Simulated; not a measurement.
# CSO: one contact scaled

One table from this session's results is given with a row withheld; the runs are named, their logs left out.

Program: an electronic-structure code. Level of theory: DFT PBE, with the methods named in each step. These are calculated values, not measurements.

2 further runs of the same task are left out: 2 that didn't finish.

**The structure to begin with**

Symmetry: R3m, No. 160, trigonal system. Conventional cell: a = 6.588 Å, b = 6.588 Å, c = 6.071 Å, α = 90.00°, β = 90.00°, γ = 120.00°. C (site symmetry 3m) is surrounded by 1 O at 1.18 Å. S (site symmetry 3m) is surrounded by 1 C at 1.56 Å. Around O (site symmetry 3m) lie 1 C at 1.18 Å.

Structure file:

```
C S O
1.0
     3.29399    1.90179    2.02352
    -3.29399    1.90179    2.02352
     0.00000   -3.80357    2.02352
C S O
1 1 1
Direct
  0.79770 0.79770 0.79770
  0.54100 0.54100 0.54100
  0.99149 0.99149 0.99149
```

Atoms are numbered in the order of the input: C1, S2, O3.

Set-up of the first run:

File input.yaml:

```yaml
crystal:
  lattice:
    - [3.2939890256, 1.9017854506, 2.0235195782]
    - [-3.2939890256, 1.9017854506, 2.0235195782]
    - [0.0, -3.8035709013, 2.0235195782]
  atoms:
    - { symbol: C, position: [0.797703, 0.797703, 0.797703] }
    - { symbol: S, position: [0.541004, 0.541004, 0.541004] }
    - { symbol: O, position: [0.991493, 0.991493, 0.991493] }
kpoints:
  mp_grid: { grid: [6, 6, 6] }
scf:
  occupations: { method: fermi_dirac, width: 0.03 }
hamiltonian:
  xc: pbe
  pseudopotentials: { kind: all_electron, lapw: { basis_error: 0.001 } }
output:
  forces: true
  stress: true
  eigenvalues: true
  populations: true
```

Started as:

```bash
$ dft run input.yaml --threads 1 --pin off --max-ram 3072MiB --backend cpu --events-out ev --progress --plain --runs-dir out
```

Steps of the session up to this table: The bond as given, LAPW; Shortest bond scaled by 1, norm-conserving; Shortest bond scaled by 1.05, LAPW; Shortest bond scaled by 1.05, norm-conserving; Shortest bond scaled by 0.95, LAPW; Shortest bond scaled by 0.85, norm-conserving; Shortest bond scaled by 0.75, crystal datasets.

One of the session's tables, all rows but one given; the rest of the session is left out.

```
             method  length (Å)  F from the given length (eV/cell)  force along the bond (eV/Å)  pressure (GPa)  gap on the k mesh (eV)  largest force (eV/Å)
               LAPW       1.118                              0.137                        5.837            3.93                    4.98                 6.146
               LAPW       1.176                              0.000                       -0.795            0.03                    4.92                 0.932
               LAPW       1.235                              0.191                       -5.419           -2.31                    4.87                 6.132
                PAW       0.882                              7.991                       78.997           45.68                    4.45                80.099
                PAW       1.000                              2.010                       29.013           18.02                    4.99                29.867
                PAW       1.118                              0.135                        5.767            3.93                    4.97                 6.057
                PAW       1.176                                  ?                            ?               ?                       ?                     ?
                PAW       1.235                              0.190                       -5.407           -2.23                    4.87                 6.141
PAW (source dft)       0.882                                  –                       77.547           44.80                    4.44                78.641
   crystal datasets       0.882                                  –                       77.748           44.94                    4.45                78.837
    norm-conserving       1.000                              2.044                       29.365           18.15                    4.99                30.256
    norm-conserving       1.176                              0.000                       -0.806           -0.04                    4.93                 0.926
    norm-conserving       1.235                              0.191                       -5.426           -2.37                    4.87                 6.123
```

Estimate the missing values for PAW, 1.176.

**Answer.** F from the given length (eV/cell): 0.000; force along the bond (eV/Å): -0.799; pressure (GPa): 0.09; gap on the k mesh (eV): 4.92; largest force (eV/Å): 0.956.

To keep in mind: Rows by PAW come from runs of the same series that aren't printed here. Warnings in the runs' records: crystal datasets made.

Cost: 13 timed runs behind this (inputs of 3 atoms) took 4.1 to 96 s of wall time each (median 13 s), on one thread of Arm Neoverse V2. The hosts were shared, and the program was a development build.
